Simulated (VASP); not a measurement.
A run of VASP 6.6.1:

INCAR

```
SYSTEM = Li3H8N4
ALGO = Normal ; EDIFF = 1E-7
ENCUT = 520 ; GGA = PS
ISIF = 2 ; ISMEAR = -1
LASPH = .True. ; LCHARG = .False.
LREAL = Auto ; LWAVE = .False.
NBANDS = 32 ; NELECT = 38.0
NELM = 60 ; PREC = Accurate
SIGMA = 0.05
```

KPOINTS

```
k-points
0
Gamma
  2 2 2
  0 0 0
```

POSCAR

```
Li3H8N4
1.0
    0.0000000000      3.5235190000      5.4706270000
    3.4944190000      0.0000000000      5.4706270000
    3.4944190000      3.5235190000      0.0000000000
Li H N
3 8 4
Direct
    0.3274285235      0.5614092642      0.5257242479
    0.5052929627      0.7089554224      0.8927128378
    0.8214842342      0.8632403870      0.6532062670
    0.8883565491      0.1016579410      0.7661258022
    0.0980916029      0.8725832393      0.1114716207
    0.1099380698      1.1004899122      0.1444666886
    0.8583578063      0.3293488314      0.4482053200
    0.3757346440      0.0765535489      0.4330590648
   -0.0225309563      0.6309986877      0.1155345700
    0.2602035608      0.3561060505      0.0120810501
    0.2777768853      0.1561221906      0.7183579447
    0.7177639623      0.3280576593      0.6672150885
    0.2201126104      0.8584292094      0.2247551483
    0.4767802987      1.0102156161      0.5866735950
    1.0997481402      0.5653078031      0.9154247593
```

Potentials or basis: VASP PAW PBE potentials, release 64 (Li_sv, H, N).

The run is started by

```sh
$ cat potpaw_PBE.64/Li_sv/POTCAR potpaw_PBE.64/H/POTCAR potpaw_PBE.64/N/POTCAR > POTCAR
$ mpirun -np 1 vasp_std > vasp.out
```

Hardware: 1 thread of Intel(R) Xeon(R) Platinum 8375C CPU @ 2.90GHz (Ice Lake), with other jobs on the host.

Question: How long does it take, and how much memory?

Answer: Run time: 69 s on 1 thread of Intel(R) Xeon(R) Platinum 8375C CPU @ 2.90GHz (Ice Lake), on a shared host, peak memory 0.29 GiB. Counts: scf iterations 16, k points 8.
